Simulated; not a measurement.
**Swapping elements in the structure of Al**

Method: DFT PBE+D3(BJ), scalar-relativistic, plane waves, PAW. (420 eV cutoff, 18×18×10 k-mesh, Gaussian smearing of 0.10 eV, no spin polarisation)

Starting point, cell and atoms relaxed:

```xyz
2
Lattice="2.8038 0.0000 0.0000 -1.4019 2.4282 0.0000 0.0000 0.0000 4.6764" Properties=species:S:1:pos:R:3 pbc="T T T"
Al    1.4019    0.8094    3.5073
Al    0.0000    1.6188    1.1691
```

Each substitution replaces an element on all its sites; cell and atoms are then relaxed within the symmetry of the start. The crystals needn't be the stable forms of their compositions. Mesh and smearing follow each crystal's size and gap, and all runs are without spin polarisation.

Energies of formation count from the elements' standard states in the same functional (gases as molecules, bromine and mercury as crystals, carbon as graphite, phosphorus as black phosphorus), at zero temperature and without zero-point motion.

Spin-orbit coupling is left out, which matters for the bands and energies of heavy elements.

Task: Rank these by volume per atom, smallest first.
A. Tl (Al→Tl)
B. B (Al→B)
C. Al (the start)
D. Ga (Al→Ga)
E. Mg (Al→Mg)
F. Si (Al→Si)
G. In (Al→In)

Result: B (8.59 Å³), F (13.58 Å³), C (15.92 Å³), D (18.07 Å³), E (21.73 Å³), G (26.25 Å³), A (29.64 Å³).

Task: Rank them by formation energy in this structure, most negative first. Some lie within 10 meV/atom of each other, which is a tie at this accuracy.
A. Al (the start)
B. In (Al→In)
C. Si (Al→Si)
D. B (Al→B)
E. Mg (Al→Mg)
F. Tl (Al→Tl)
G. Ga (Al→Ga)

Result: E (-0.001 eV/atom), F (0.001 eV/atom), B (0.010 eV/atom), G (0.016 eV/atom), A (0.035 eV/atom), C (0.367 eV/atom), D (0.758 eV/atom).

Time and hardware: 7 of the runs behind this (PBE+D3(BJ) cell relaxation; inputs of 2 atoms) needed 11 to 30 s of wall time each (median 23 s), on one thread of various Arm Neoverse and Intel Xeon processors. Launch command: `dft run input.yaml --threads 1 --pin off --max-ram 2560MiB --backend cpu --events-out ev --progress --plain --runs-dir out`. The hosts were shared with other jobs. The program was a development build.
